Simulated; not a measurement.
**Cd15InTe16: frames of a relaxation, In_Cd, charge +1, atoms relaxed at the host's cell**

All numbers are calculated (PBEsol, no spin polarisation, no spin-orbit coupling; PAW set soft_2, 420 eV, k-mesh 2×2×2 shifted by half a step), not measured.

Positions in Å and forces in eV/Å; free energies count from the last frame, uniform background for the charge.

```
32
Lattice="6.491 -6.491 6.491 -6.491 6.491 6.491 -6.491 -6.491 -6.491" Properties=species:S:1:pos:R:3:forces:R:3 pbc="T T T" step=1 dE=0.193eV
In   -3.246   -3.246    0.000    0.000    0.000    0.000
Cd    0.029   -3.245    3.275    0.070   -0.121    0.070
Cd    3.246   -3.246    6.491    0.000    0.000    0.000
Cd   -6.520    0.029   -0.001   -0.070    0.070    0.121
Cd   -3.245    0.029    3.275   -0.121    0.070    0.070
Cd   -0.029   -9.736    3.216   -0.070   -0.121   -0.070
Cd   -3.246   -3.246    6.491    0.000    0.000    0.000
Cd   -0.029   -0.029    6.492   -0.070   -0.070   -0.121
Cd   -3.246   -6.520    3.275    0.121   -0.070    0.070
Cd   -6.462    3.245    3.216    0.070    0.121   -0.070
Cd    0.029   -6.520   -0.001    0.070   -0.070    0.121
Cd   -3.246    3.246    6.491    0.000    0.000    0.000
Cd    3.245   -6.462    3.216    0.121    0.070   -0.070
Cd   -6.520   -3.246    3.275   -0.070    0.121    0.070
Cd    0.029    0.029    0.001    0.070    0.070   -0.121
Cd   -3.245   -6.520   -3.275   -0.121   -0.070   -0.070
Te   -1.551   -4.940   -1.695   -0.398    0.398    0.398
Te    1.613   -4.853    1.607   -0.030   -0.038    0.038
Te    4.853   -4.879    4.884    0.038   -0.030   -0.038
Te   -4.940   -1.551   -1.695    0.398   -0.398    0.398
Te   -1.551   -1.551    1.695   -0.398   -0.398   -0.398
Te   -4.853   -4.853   -4.858   -0.038   -0.038    0.030
Te   -1.639   -4.853    4.858    0.038   -0.038   -0.030
Te    1.639   -1.613    4.884   -0.038    0.030   -0.038
Te   -1.639   -8.104    1.607    0.038    0.030    0.038
Te   -4.853    1.613    1.607   -0.038   -0.030    0.038
Te   -4.853   -1.639    4.858   -0.038    0.038   -0.030
Te   -1.613    1.639    4.884    0.030   -0.038   -0.038
Te   -1.639   -1.639    8.124    0.038    0.038    0.030
Te   -4.940   -4.940    1.695    0.398    0.398   -0.398
Te   -4.879    4.853    4.884   -0.030    0.038   -0.038
Te   -8.104   -1.639    1.607    0.030    0.038    0.038
```

```
32
Lattice="6.491 -6.491 6.491 -6.491 6.491 6.491 -6.491 -6.491 -6.491" Properties=species:S:1:pos:R:3:forces:R:3 pbc="T T T" step=2 dE=0.099eV
In   -3.246   -3.246    0.000    0.000    0.000    0.000
Cd    0.016   -3.282    3.262   -0.057    0.055   -0.057
Cd    3.246   -3.246    6.491    0.000    0.000    0.000
Cd   -6.508    0.016    0.037    0.057   -0.057   -0.055
Cd   -3.282    0.016    3.262    0.055   -0.057   -0.057
Cd   -0.016   -9.773    3.229    0.057    0.055    0.057
Cd   -3.246   -3.246    6.491    0.000    0.000    0.000
Cd   -0.016   -0.016    6.454    0.057    0.057    0.055
Cd   -3.209   -6.508    3.262   -0.055    0.057   -0.057
Cd   -6.475    3.282    3.229   -0.057   -0.055    0.057
Cd    0.016   -6.508    0.037   -0.057    0.057   -0.055
Cd   -3.246    3.246    6.491    0.000    0.000    0.000
Cd    3.282   -6.475    3.229   -0.055   -0.057    0.057
Cd   -6.508   -3.209    3.262    0.057   -0.055   -0.057
Cd    0.016    0.016   -0.037   -0.057   -0.057    0.055
Cd   -3.282   -6.508   -3.262    0.055    0.057    0.057
Te   -1.665   -4.826   -1.581    0.372   -0.372   -0.372
Te    1.627   -4.875    1.630    0.047    0.010   -0.010
Te    4.875   -4.865    4.862   -0.010    0.047    0.010
Te   -4.826   -1.665   -1.581   -0.372    0.372   -0.372
Te   -1.665   -1.665    1.581    0.372    0.372    0.372
Te   -4.875   -4.875   -4.872    0.010    0.010   -0.047
Te   -1.616   -4.875    4.872   -0.010    0.010    0.047
Te    1.616   -1.627    4.862    0.010   -0.047    0.010
Te   -1.616   -8.118    1.630   -0.010   -0.047   -0.010
Te   -4.875    1.627    1.630    0.010    0.047   -0.010
Te   -4.875   -1.616    4.872    0.010   -0.010    0.047
Te   -1.627    1.616    4.862   -0.047    0.010    0.010
Te   -1.616   -1.616    8.110   -0.010   -0.010   -0.047
Te   -4.826   -4.826    1.581   -0.372   -0.372    0.372
Te   -4.865    4.875    4.862    0.047   -0.010    0.010
Te   -8.118   -1.616    1.630   -0.047   -0.010   -0.010
```

```
32
Lattice="6.491 -6.491 6.491 -6.491 6.491 6.491 -6.491 -6.491 -6.491" Properties=species:S:1:pos:R:3:forces:R:3 pbc="T T T" step=4 dE=0.000eV
In   -3.246   -3.246    0.000    0.000    0.000    0.000
Cd    0.014   -3.286    3.260   -0.010   -0.015   -0.010
Cd    3.246   -3.246    6.491    0.000    0.000    0.000
Cd   -6.505    0.014    0.041    0.010   -0.010    0.015
Cd   -3.286    0.014    3.260   -0.015   -0.010   -0.010
Cd   -0.014   -9.777    3.231    0.010   -0.015    0.010
Cd   -3.246   -3.246    6.491    0.000    0.000    0.000
Cd   -0.014   -0.014    6.450    0.010    0.010   -0.015
Cd   -3.205   -6.505    3.260    0.015    0.010   -0.010
Cd   -6.477    3.286    3.231   -0.010    0.015    0.010
Cd    0.014   -6.505    0.041   -0.010    0.010    0.015
Cd   -3.246    3.246    6.491    0.000    0.000    0.000
Cd    3.286   -6.477    3.231    0.015   -0.010    0.010
Cd   -6.505   -3.205    3.260    0.010    0.015   -0.010
Cd    0.014    0.014   -0.041   -0.010   -0.010   -0.015
Cd   -3.286   -6.505   -3.260   -0.015    0.010    0.010
Te   -1.616   -4.875   -1.629   -0.024    0.024    0.024
Te    1.639   -4.876    1.630   -0.030    0.017   -0.017
Te    4.876   -4.853    4.861   -0.017   -0.030    0.017
Te   -4.875   -1.616   -1.629    0.024   -0.024    0.024
Te   -1.616   -1.616    1.629   -0.024   -0.024   -0.024
Te   -4.876   -4.876   -4.884    0.017    0.017    0.030
Te   -1.616   -4.876    4.884   -0.017    0.017   -0.030
Te    1.616   -1.639    4.861    0.017    0.030    0.017
Te   -1.616   -8.130    1.630   -0.017    0.030   -0.017
Te   -4.876    1.639    1.630    0.017   -0.030   -0.017
Te   -4.876   -1.616    4.884    0.017   -0.017   -0.030
Te   -1.639    1.616    4.861    0.030    0.017    0.017
Te   -1.616   -1.616    8.098   -0.017   -0.017    0.030
Te   -4.875   -4.875    1.629    0.024    0.024   -0.024
Te   -4.853    4.876    4.861   -0.030   -0.017    0.017
Te   -8.130   -1.616    1.630    0.030   -0.017   -0.017
```

Timing: 5 timed runs behind this took 1.7 to 63 s of wall time each (median 11 s), on 8 threads of Arm Neoverse V2. Among them: PBEsol cell relaxation (2 atoms), 3.5 s; PBEsol phonon run, 11 s; PBEsol single point (32 atoms), 21 s; PBEsol relaxation (32 atoms), 63 s. Launch command: `dft run input.yaml --threads 8 --pin off --max-ram 16384MiB --backend cpu --events-out ev --progress --plain --runs-dir out`. Each time covers all that its run computed. The machines were shared with other jobs. The program was a development build.
